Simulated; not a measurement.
EuPtGe₃: a workflow

**The experiment.** The Crystallography Open Database holds a measured cell of tetragonal EuPtGe3 (space group I4mm) at 293 K (2006): a, c = 4.463, 10.062 Å, 20.05 Å³/atom.

Level of theory: DFT, PBE+U (U_eff = 6 eV on Eu 4f), scalar-relativistic, collinear spin; plane waves to 420 eV with PAW datasets, 8×8×8 k-mesh, Gaussian smearing of 0.05 eV. The datasets are the program's generated set soft_2.

The chain of runs began from a measured cell (COD), expanded in volume.

The start, 1 % over the database's volume:

```
CELL_PARAMETERS angstrom
-2.23906 2.23906 5.04797
2.23906 -2.23906 5.04797
2.23906 2.23906 -5.04797
ATOMIC_POSITIONS crystal
Eu 0.00000 0.00000 0.00000
Ge 0.40450 0.40450 0.00000
Ge 0.75688 0.25688 0.50000
Ge 0.25688 0.75688 0.50000
Pt 0.64751 0.64751 0.00000
```

Moments typed, the run going on from the state of an earlier one (μB, in the order of the atoms): 7.0, 0.0, 0.0, 0.0, 0.0.

The first steps of the search for zero pressure:

| run | level | k-mesh | kind | V (Å³/atom) | P (GPa) | gap on the mesh (eV) | largest moment (μB) |
| --- | --- | --- | --- | --- | --- | --- | --- |
| 1 | PBE+U | 6×6×6 | fixed cell | 20.25 | 2.9 | metal | 6.92 |
| 2 | PBE+U | 6×6×6 | shape and atoms relaxed, volume fixed | 20.25 | 2.9 | metal | 6.92 |

(1) At which volume does PBE+U reach zero pressure?

Answer:

(1) 20.88 Å³/atom, about 3.1 % over the start.

The steps that followed:

| run | level | k-mesh | kind | V (Å³/atom) | P (GPa) | E − E(final) (meV/atom) | gap on the mesh (eV) | largest moment (μB) |
| --- | --- | --- | --- | --- | --- | --- | --- | --- |
| 3 | PBE+U | 6×6×6 | shape and atoms relaxed, volume fixed | 20.64 | 1.1 | – | metal | 6.93 |
| 4 | PBE+U | 6×6×6 | shape and atoms relaxed, volume fixed | 20.92 | 0.0 | – | metal | 6.93 |
| 5 | PBE+U | 8×8×8 | shape and atoms relaxed, volume fixed | 20.92 | -0.2 | 0.0 | metal | 6.93 |
| 6 | PBE+U | 8×8×8 | shape and atoms relaxed, volume fixed | 20.84 | 0.2 | 0.0 | metal | 6.93 |
| 7 | PBE+U | 8×8×8 | shape and atoms relaxed, volume fixed | 20.88 | 0.0 | 0.0 | metal | 6.93 |

Cell and atoms are those of this level's equilibrium.

The final structure (symmetry read at 0.01 Å). The structure is tetragonal, space group I4mm (No. 107). Conventional cell: a = 4.528 Å, b = 4.528 Å, c = 10.184 Å, α = 90.00°, β = 90.00°, γ = 90.00°. Eu (site symmetry 4mm) is surrounded by 12 Ge at 3.35 to 3.46 Å and 5 Pt at 3.54 to 3.59 Å. Ge (site symmetry 4mm) is surrounded by 1 Pt at 2.48 Å and 4 Ge at 2.71 Å. Ge (site symmetry 2mm) is surrounded by 2 Pt at 2.53 Å and 2 Ge at 2.71 Å. Pt (site symmetry 4mm) has 5 Ge at 2.48 to 2.53 Å as nearest neighbours. (Shells end 15 % past the nearest neighbour.)

Of 4 converged starts of the open shells, 4 reached the lowest state found. Among 3 magnetic starts the lowest energy, to 0.5 meV/atom, came from: ferromagnetic; small parallel starting moments. The next state (no spin polarisation) lies 1682.4 meV/atom higher. At the final geometry the gap, band path included, is zero (metallic) and the site spin moments are Eu 6.93 μB. The equation of state gives B0 = 81 GPa and B0′ = 5.0. The runs in the table took roughly 26 core-minutes.

**Comparison.** The computed cell (4.528, 10.184 Å, 20.88 Å³/atom) differs from the database's by +4.2 % in volume, about +1.4 % in length. PBE tends to overestimate volumes, and a Hubbard U, which takes the open shell out of the bonding, usually adds to that. Spin–orbit coupling, left out, also moves the volume of such heavy elements' compounds.

These numbers lack spin–orbit coupling. The run wasn't fully tested for a lower electronic state. Site moments are of spin, integrated over atomic spheres. No antiparallel order was tried.
